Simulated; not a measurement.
Run this with the program, Python API and show what comes out.

Contents of `POSCAR_sb2au`:
```text
Sb2Au
1.0
   0.00000000    3.32800000    3.32800000
   3.32800000    0.00000000    3.32800000
   3.32800000    3.32800000    0.00000000
Sb Au
2 1
Direct
   0.25000000    0.25000000    0.25000000
   0.75000000    0.75000000    0.75000000
   0.00000000    0.00000000    0.00000000
```

`edit_sb2au.py`:
```python
# -*- coding: utf-8 -*-
'''Editing single keys of the input for Sb2Au.'''

import dft as az
from ase.io import read
import pandas as pd

atoms = read('POSCAR_sb2au', format='vasp')
system = az.Crystal.from_ase(atoms)

calc = (
    system.calculation()
    .functional('pbe')
    .basis(550)
    .kpoints(mesh=(7, 7, 7))
    .occupations('fermi_dirac', width=0.15)
    .band_table()
)
typed = calc.input()
rows = []
for value in [2, 5, 10]:
    edited = typed.set(az.key.scf.mixing.ndim, value)
    r = az.Session.from_dict(edited).plan().execute().report
    rows.append((value, r['free_energy_ev'], r['n_iterations'], len(r['eigenvalues_ev'][0]) if 'eigenvalues_ev' in r else 0))
print(pd.DataFrame(rows, columns=['history', 'F eV', 'iterations', 'bands listed']).round(4).to_string(index=False))
```

```console
$ python edit_sb2au.py
 history        F eV  iterations  bands listed
       2 -26117.9694           7            31
       5 -26117.9694           6            31
      10 -26117.9694           6            31
```

What to keep in mind:
- Total energies depend on the potentials; only differences at equal settings carry meaning. A total without «per atom» is that of the whole cell that was run.
- The mesh is modest for a metal, so energies can be off by several to tens of meV an atom and pressures by half a GPa or more; differences at equal mesh fare better.
- A Fermi-Dirac width this large means warm electrons, whose thermal share enters the free energy.
- Spin-orbit coupling, which matters for elements this heavy, is left out.
- The structure is a deposited one; some such entries were measured under pressure or heat, so a shift against it needn't be the functional's error alone.
- It ran for 11 s on 1 thread of Arm Neoverse V1, on a shared host, peak memory 0.52 GiB.
